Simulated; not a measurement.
NaVS2: the effect of target pressure

Crystal: NaVS2.

```xyz
4
Lattice="1.7993 1.0388 6.4611 -1.7993 1.0388 6.4611 0.0000 -2.0777 6.4611" Properties=species:S:1:pos:R:3 pbc="T T T"
V     0.0000    0.0000    0.0000
S     0.0000    0.0000   14.2587
S     0.0000    0.0000    5.1245
Na    0.0000    0.0000    9.6916
```

The cell comes from a database or a generator and needn't be the stable form of this composition.

Alike in all runs:

| Quantity | Value |
| --- | --- |
| Program | unnamed code |
| Task | relaxation of cell and atoms |
| Functional | r2SCAN |
| Potentials or basis | built-in PAW |
| Cutoff | 500 eV (not typed: the program's choice for these potentials) |
| k mesh | 9 × 9 × 9 |
| Occupations | fermi-dirac, width 0.05 eV |
| Spin | collinear spin, ferromagnetic start |
| Starting moments | [2.0, 0.0, 0.0, 0.0] μB |

Each run relaxes the cell or the atoms first.

```tsv
target pressure	relaxed volume (Å³/atom)	gap on the mesh (eV)
0 GPa	18.14	0.22
2 GPa	17.60	0.17
5 GPa	16.92	0.10
10 GPa	?	?
20 GPa	14.75	none
30 GPa	13.85	none
```

Q: What does the run with target pressure 10 GPa give?

A: Relaxed volume 16.02 Å³/atom; gap on the mesh none.

Worked out: In Murnaghan's law V^(-B') rises as a straight line in P. The other rows fit best with B' = 3.9, V0 = 18.14 Å³/atom and B0 = 63 GPa, which gives 16.03 Å³/atom at 10 GPa, against the run's 16.02.

Caveats: the magnetic or orbital state may not be the lowest; the plane-wave basis is chosen anew once the cell has moved, so the energies of steps on either side of that aren't comparable; the PAW data sets come from PBE, with cores solved anew for the run's functional, which leaves a small shift of forces and pressure; odd divisions of the mesh miss points on the zone boundary, where band edges often lie, so the gap on the mesh can be too wide (some runs); the volume moved by over 15 % (some runs).

A k mesh can miss the band edges.

A gap of «none» marks a metal or a gap under the smearing width.

Run times: 6 timed runs behind this (r2SCAN cell relaxation; inputs of 4 atoms) took 40 s to 1.7 min of wall time each (median 79 s), on 2 threads of Intel Xeon Platinum 8488C (Sapphire Rapids). Launch command: `dft run input.yaml --threads 2 --pin off --max-ram 5632MiB --backend cpu --events-out ev --progress --plain --runs-dir out`. The hosts were shared with other jobs. The program was a development build.
